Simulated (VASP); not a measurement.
# TaC (Fm-3m) in VASP: further runs

Aim: see how the results for TaC move with the level of theory and the settings. Levels: PBE, revPBE, PBE+D4. Tasks: single point, relaxation of the atoms.

All numbers are computed with VASP 6.6.1; they aren't measurements. Logs are shortened: lines on timing, memory, paths and dates and some standing lists are left out, and cuts for length are marked.

## (1) The crystal as given

The structure is cubic, space group Fm-3m (No. 225). Conventional cell: a = 4.446 Å, b = 4.446 Å, c = 4.446 Å, α = 90.00°, β = 90.00°, γ = 90.00°. Ta (site symmetry m-3m) is surrounded by 6 C at 2.22 Å. Around C (site symmetry m-3m) lie 6 Ta at 2.22 Å.

## (2) Single point, PBE

Input file INCAR:

```
PREC = Accurate
ENCUT = 400
EDIFF = 1E-7
ISMEAR = 0
SIGMA = 0.02
LREAL = False
LASPH = True
NELM = 60
ALGO = Fast
ISIF = 2
LWAVE = False
LCHARG = False
GGA = PE
NBANDS = 16
```

Input file KPOINTS:

```
regular mesh
0
Gamma
  5 5 5
```

Input file POSCAR:

```
TaC
1.0
    0.0000000000      2.2230000000      2.2230000000
    2.2230000000      0.0000000000      2.2230000000
    2.2230000000      2.2230000000      0.0000000000
Ta C
1 1
Direct
    0.0000000000      0.0000000000      0.0000000000
    0.5000000000      0.5000000000      0.5000000000
```

Potentials or basis: VASP PAW PBE potentials, release 64 (Ta_sv_GW, C_GW).

Run with:

```bash
$ cat potpaw_PBE.64/Ta_sv_GW/POTCAR potpaw_PBE.64/C_GW/POTCAR > POTCAR
$ mpirun -np 1 vasp_std > vasp.out
```

OUTCAR:

```text
PREC = Accurate
   ENCUT = 400
   EDIFF = 1E-7
   ISMEAR = 0
   LREAL = False
   LASPH = True
   NELM = 60
   ISIF = 2
   GGA = PE

 ion  position               nearest neighbor table
   1  0.000  0.000  0.000-   2 2.22   2 2.22   2 2.22   2 2.22   2 2.22   2 2.22
   2  0.500  0.500  0.500-   1 2.22   1 2.22   1 2.22   1 2.22   1 2.22   1 2.22

  LATTYP: Found a face centered cubic cell.
 ALAT       =     4.4460000000

  Lattice vectors:

 A1 = (   0.0000000000,   2.2230000000,   2.2230000000)
 A2 = (   2.2230000000,   0.0000000000,   2.2230000000)
 A3 = (   2.2230000000,   2.2230000000,   0.0000000000)

Analysis of symmetry for initial positions (statically):
=====================================================================
 Subroutine PRICEL returns:
 Original cell was already a primitive cell.

 Routine SETGRP: Setting up the symmetry group for a
 face centered cubic supercell.

 Subroutine GETGRP returns: Found 48 space group operations
 (whereof 48 operations were pure point group operations)
 out of a pool of 48 trial point group operations.

The static configuration has the point symmetry O_h .

Analysis of symmetry for dynamics (positions and initial velocities):
=====================================================================
 Subroutine PRICEL returns:
 Original cell was already a primitive cell.

 Routine SETGRP: Setting up the symmetry group for a
 face centered cubic supercell.

 Subroutine GETGRP returns: Found 48 space group operations
 (whereof 48 operations were pure point group operations)
 out of a pool of 48 trial point group operations.

The dynamic configuration has the point symmetry O_h .

 Subroutine INISYM returns: Found 48 space group operations
 (whereof 48 operations are pure point group operations),
 and found     1 'primitive' translations

----------------------------------------------------------------------------------------

                                     Primitive cell

  volume of cell :      21.9709

  direct lattice vectors                    reciprocal lattice vectors
     0.000000000  2.223000000  2.223000000    -0.224921278  0.224921278  0.224921278
     2.223000000  0.000000000  2.223000000     0.224921278 -0.224921278  0.224921278
     2.223000000  2.223000000  0.000000000     0.224921278  0.224921278 -0.224921278

  length of vectors
     3.143796749  3.143796749  3.143796749     0.389575080  0.389575080  0.389575080

  position of ions in fractional coordinates (direct lattice)
     0.000000000  0.000000000  0.000000000
     0.500000000  0.500000000  0.500000000

  ion indices of the primitive-cell ions
   primitive index   ion index
                 1           1
                 2           2

----------------------------------------------------------------------------------------

 KPOINTS: regular mesh

Automatic generation of k-mesh.
 Grid dimensions read from file:
 generate k-points for:    5    5    5

 Generating k-lattice:

  Cartesian coordinates                     Fractional coordinates (reciprocal lattice)
    -0.044984256  0.044984256  0.044984256     0.200000000  0.000000000  0.000000000
     0.044984256 -0.044984256  0.044984256     0.000000000  0.200000000  0.000000000
     0.044984256  0.044984256 -0.044984256     0.000000000  0.000000000  0.200000000

  Length of vectors
     0.077915016  0.077915016  0.077915016

  Shift w.r.t. Gamma in fractional coordinates (k-lattice)
     0.000000000  0.000000000  0.000000000

 Subroutine IBZKPT returns following result:
 ===========================================

 Found     10 irreducible k-points:

 Following reciprocal coordinates:
            Coordinates               Weight
  0.000000  0.000000  0.000000      1.000000
  0.200000  0.000000  0.000000      8.000000
  0.400000  0.000000  0.000000      8.000000
  0.200000  0.200000  0.000000      6.000000
  0.400000  0.200000  0.000000     24.000000
 -0.400000  0.200000  0.000000     24.000000
 -0.200000  0.200000  0.000000     12.000000
  0.400000  0.400000  0.000000      6.000000
 -0.400000  0.400000  0.000000     12.000000
 -0.400000  0.400000  0.200000     24.000000
   k-points           NKPTS =     10   k-points in BZ     NKDIM =     10   number of bands    NBANDS=     16
   number of dos      NEDOS =    301   number of ions     NIONS =      2
   total plane-waves  NPLWV =  13824
   dimension x,y,z NGX =    24 NGY =   24 NGZ =   24
   dimension x,y,z NGXF=    48 NGYF=   48 NGZF=   48
   ions per type =               1   1
   NGX,Y,Z   is equivalent  to a cutoff of  12.69, 12.69, 12.69 a.u.
   NGXF,Y,Z  is equivalent  to a cutoff of  25.38, 25.38, 25.38 a.u.
 SYSTEM =  unknown system
   PREC   = accura    normal or accurate (medium, high low for compatibility)
   ISTART =      0    job   : 0-new  1-cont  2-samecut
   ICHARG =      2    charge: 1-file 2-atom 10-const
   ISPIN  =      1    spin polarized calculation?
   LNONCOLLINEAR =      F non collinear calculations
   LSORBIT =      F    spin-orbit coupling
   LASPH  =      T    aspherical Exc in radial PAW
   ENCUT  =  400.0 eV  29.40 Ry    5.42 a.u.   5.13  5.13  5.13*2*pi/ulx,y,z
   NELM   =     60;   NELMIN=  2; NELMDL= -5     # of ELM steps
   EDIFF  = 0.1E-06   stopping-criterion for ELM
   LREAL  =      F    real-space projection
   EDIFFG = 0.1E-05   stopping-criterion for IOM
   NSW    =      0    number of steps for IOM
   IBRION =     -1    ionic relax: 0-MD 1-quasi-New 2-CG
   NFREE  =      0    steps in history (QN), initial steepest desc. (CG)
   ISIF   =      2    stress and relaxation
   ISYM   =      2    0-nonsym 1-usesym 2-fastsym
   POTIM  = 0.5000    time-step for ionic-motion
   TEBEG  =    0.0;   TEEND  =   0.0 temperature during run
   PSTRESS=    0.0 pullay stress
   NELECT =      17.0000    total number of electrons
   NUPDOWN=      -1.0000    fix difference up-down
   EMIN   =  10.00;   EMAX   =-10.00  energy-range for DOS
   EFERMI =   0.00;   METHOD = LEGACY
   ISMEAR =     0;   SIGMA  =   0.02  broadening in eV -4-tet -1-fermi 0-gaus
   EFERMI_NEDOS =   21; number of points for ismear=-14 and -15
   IALGO  =     68    algorithm
   IMIX   =      4    mixing-type and parameters
     AMIX     =   0.40;   BMIX     =  1.00
     AMIX_MAG =   1.60;   BMIX_MAG =  1.00
  volume/ion in A,a.u.               =      10.99        74.13
  Fermi-wavevector in a.u.,A,eV,Ry     =   1.502940  2.840145 30.733234  2.258829
  Thomas-Fermi vector in A             =   2.614115
   LORBIT       =      0    0 simple, 1 ext, 2 COOP (PROOUT), +10 PAW based schemes
   GGA     = PE    functional components
   LHFCALC =     F    Hartree Fock is set to
   AEXX    =    0.0000 exact exchange contribution
   IVDW    =     0    specifies the selected vdW correction
   LEPSILON=     F    determine dielectric tensor
   LRPA    =     F    only Hartree local field effects (RPA)
 non-spin polarized calculation
 RMM-DIIS sequential band-by-band and
 Gauss-broadening in eV      SIGMA  =   0.02
  energy-cutoff  :      400.00
  volume of cell :       21.97
 maximum number of plane-waves:       411
 NGX is ok and might be reduce to    24
   NGX = 11   NGY = 11   NGZ = 11

 number of electron      16.9999998 magnetization

 Free energy of the ion-electron system (eV)
  ---------------------------------------------------
  ext. energy  EPLUGINS =         0.00000000
  ---------------------------------------------------
  free energy    TOTEN  =       -24.69308110 eV

  energy without entropy =      -24.69185976  energy(sigma->0) =      -24.69247043

 E-fermi :  12.5129     XC(G=0): -13.5584

 val. band max:       12.5047492175   @ k =   0.2000   0.0000   0.0000
 cond. band min:      12.8882525702   @ k =  -0.2000   0.2000   0.0000
 fundamental gap:      0.3835033527
 Fermi energy:        12.5129393490

 k-point     1 :       0.0000    0.0000    0.0000
  band No.  band energies     occupation
      1     -56.1996      2.00000
      2     -22.4439      2.00000
      3     -22.4439      2.00000
      4     -22.4439      2.00000
      5      -2.2598      2.00000
      6      11.2488      2.00000
      7      11.2488      2.00000
      8      11.2488      2.00000
      9      12.0968      2.00000
     10      12.0968      2.00000
     11      12.0968      2.00000
     12      13.2567      0.00000
     13      13.2567      0.00000
     14      19.1987      0.00000
     15      22.4229      0.00000
     16      36.6011      0.00000

 k-point     2 :       0.2000    0.0000    0.0000
  band No.  band energies     occupation
      1     -56.1829      2.00000
      2     -22.7062      2.00000
      3     -22.4696      2.00000
      4     -22.4696      2.00000
      5      -1.1884      2.00000
      6       8.2484      2.00000
      7       9.0679      2.00000
      8       9.0679      2.00000
      9      12.5047      1.43750
     10      12.5047      1.43750
     11      13.3081      0.00000
     12      17.2082      0.00000
     13      17.2082      0.00000
     14      20.8194      0.00000
     15      24.7443      0.00000
     16      30.8348      0.00000

 k-point     3 :       0.4000    0.0000    0.0000
  band No.  band energies     occupation
      1     -56.1564      2.00000
      2     -23.1089      2.00000
      3     -22.5131      2.00000
      4     -22.5131      2.00000
      5       1.2906      2.00000
      6       4.8273      2.00000
      7       7.3031      2.00000
      8       7.3031      2.00000
      9      14.7852      0.00000
     10      14.7852      0.00000
     11      15.1686      0.00000
     12      19.5006      0.00000
     13      21.6086      0.00000
     14      21.6086      0.00000
     15      26.1065      0.00000
     16      26.5283      0.00000

 k-point     4 :       0.2000    0.2000    0.0000
  band No.  band energies     occupation
      1     -56.1775      2.00000
      2     -22.6849      2.00000
      3     -22.5325      2.00000
      4     -22.5325      2.00000
      5      -0.9855      2.00000
      6       7.2695      2.00000
      7       9.8313      2.00000
      8      10.1724      2.00000
      9      10.1724      2.00000
     10      13.8576      0.00000
     11      15.0020      0.00000
     12      15.0020      0.00000
     13      17.5674      0.00000
     14      22.3958      0.00000
     15      25.6836      0.00000
     16      30.7167      0.00000

 k-point     5 :       0.4000    0.2000    0.0000
  band No.  band energies     occupation
      1     -56.1541      2.00000
      2     -22.9774      2.00000
      3     -22.6119      2.00000
      4     -22.5855      2.00000
      5       0.4419      2.00000
      6       5.8880      2.00000
      7       7.8398      2.00000
      8       8.7534      2.00000
      9      11.6813      2.00000
     10      15.4475      0.00000
     11      16.1652      0.00000
     12      17.9254      0.00000
     13      19.9955      0.00000
     14      23.2728      0.00000
     15      24.7165      0.00000
     16      27.5966      0.00000

 k-point     6 :      -0.4000    0.2000    0.0000
  band No.  band energies     occupation
      1     -56.1453      2.00000
      2     -23.0732      2.00000
      3     -22.7060      2.00000
      4     -22.5579      2.00000
      5       1.5020      2.00000
      6       4.8849      2.00000
      7       7.4884      2.00000
      8       7.5712      2.00000
      9      14.3128      0.00000
     10      14.9732      0.00000
     11      15.7555      0.00000
     12      19.6375      0.00000
     13      21.5044      0.00000
     14      21.7571      0.00000
     15      25.4312      0.00000
     16      26.2656      0.00000

 k-point     7 :      -0.2000    0.2000    0.0000
  band No.  band energies     occupation
      1     -56.1630      2.00000
      2     -22.8917      2.00000
      3     -22.6389      2.00000
      4     -22.4858      2.00000
      5       0.1976      2.00000
      6       6.2398      2.00000
      7       7.7646      2.00000
      8       8.1177      2.00000
      9      12.8883      0.00000
     10      14.9127      0.00000
     11      15.2206      0.00000
     12      16.6519      0.00000
     13      21.4220      0.00000
     14      21.4895      0.00000
     15      26.1580      0.00000
     16      26.5296      0.00000

 k-point     8 :       0.4000    0.4000    0.0000
  band No.  band energies     occupation
      1     -56.1418      2.00000
      2     -23.0377      2.00000
      3     -22.6739      2.00000
      4     -22.6739      2.00000
      5      -0.0817      2.00000
      6       7.2126      2.00000
      7       8.2366      2.00000
      8      10.6157      2.00000
      9      10.6157      2.00000
     10      15.0078      0.00000
     11      16.8062      0.00000
     12      16.8062      0.00000
     13      20.1391      0.00000
     14      21.2712      0.00000
     15      24.9334      0.00000
     16      29.6053      0.00000

 k-point     9 :      -0.4000    0.4000    0.0000
  band No.  band energies     occupation
      1     -56.1364      2.00000
      2     -23.0210      2.00000
      3     -22.8115      2.00000
      4     -22.6578      2.00000
      5       0.3650      2.00000
      6       7.1590      2.00000
      7       7.7717      2.00000
      8       9.2212      2.00000
      9      11.4353      2.00000
     10      16.1055      0.00000
     11      16.6861      0.00000
     12      17.8900      0.00000
     13      19.2588      0.00000
     14      22.4138      0.00000
     15      24.5668      0.00000
     16      27.8801      0.00000

 k-point    10 :      -0.4000    0.4000    0.2000
  band No.  band energies     occupation
      1     -56.1398      2.00000
      2     -22.9770      2.00000
      3     -22.8089      2.00000
      4     -22.6492      2.00000
      5       0.7968      2.00000
      6       6.3941      2.00000
      7       7.6247      2.00000
      8       8.0635      2.00000
      9      13.1870      0.00000
     10      15.1205      0.00000
     11      16.6969      0.00000
     12      17.5654      0.00000
     13      20.2708      0.00000
     14      23.8351      0.00000
     15      24.9680      0.00000
     16      26.3935      0.00000

------------------------ aborting loop because EDIFF is reached ----------------------------------------

  FORCE on cell =-STRESS in cart. coord.  units (eV):
  Direction    XX          YY          ZZ          XY          YZ          ZX
  --------------------------------------------------------------------------------------
  -------------------------------------------------------------------------------------
  Total        0.4351683      0.4351683      0.4351683     -0.0000000      0.0000000      0.0000000
  in kB       31.7336110     31.7336110     31.7336110     -0.0000000      0.0000000      0.0000000
  external PRESSURE =      31.7336110 kB  Pullay stress =       0.0000000 kB

 VOLUME and BASIS-vectors are now :
 -----------------------------------------------------------------------------
  energy-cutoff  :      400.00
  volume of cell :       21.97
      direct lattice vectors                 reciprocal lattice vectors
     0.000000000  2.223000000  2.223000000    -0.224921278  0.224921278  0.224921278
     2.223000000  0.000000000  2.223000000     0.224921278 -0.224921278  0.224921278
     2.223000000  2.223000000  0.000000000     0.224921278  0.224921278 -0.224921278

 POSITION                                       TOTAL-FORCE (eV/Angst)
 -----------------------------------------------------------------------------------
      0.00000      0.00000      0.00000         0.000000      0.000000      0.000000
      2.22300      2.22300      2.22300         0.000000      0.000000     -0.000000
 -----------------------------------------------------------------------------------
    total drift:                                0.000000     -0.000000     -0.000000

  FREE ENERGIE OF THE ION-ELECTRON SYSTEM (eV)
  ---------------------------------------------------
  free  energy   TOTEN  =       -24.6930810979 eV

  energy  without entropy=      -24.6918597620  energy(sigma->0) =      -24.69247043
```

It took 8.6 s on 1 thread of Intel Xeon Platinum 8488C (Sapphire Rapids), shared host; peak memory 0.13 GiB.

The run converged, but a check on its numbers failed (symmetry, net force, bounds or a known fault of this set-up), so they aren't taken as properties of the crystal.

Caveat: the k mesh is coarse (spacing up to 0.49 Å⁻¹), so the values aren't converged; the cutoff lies under the usual one of these potentials, so the numbers hold a large basis-set error.

(Continued in part 2 of 2.)
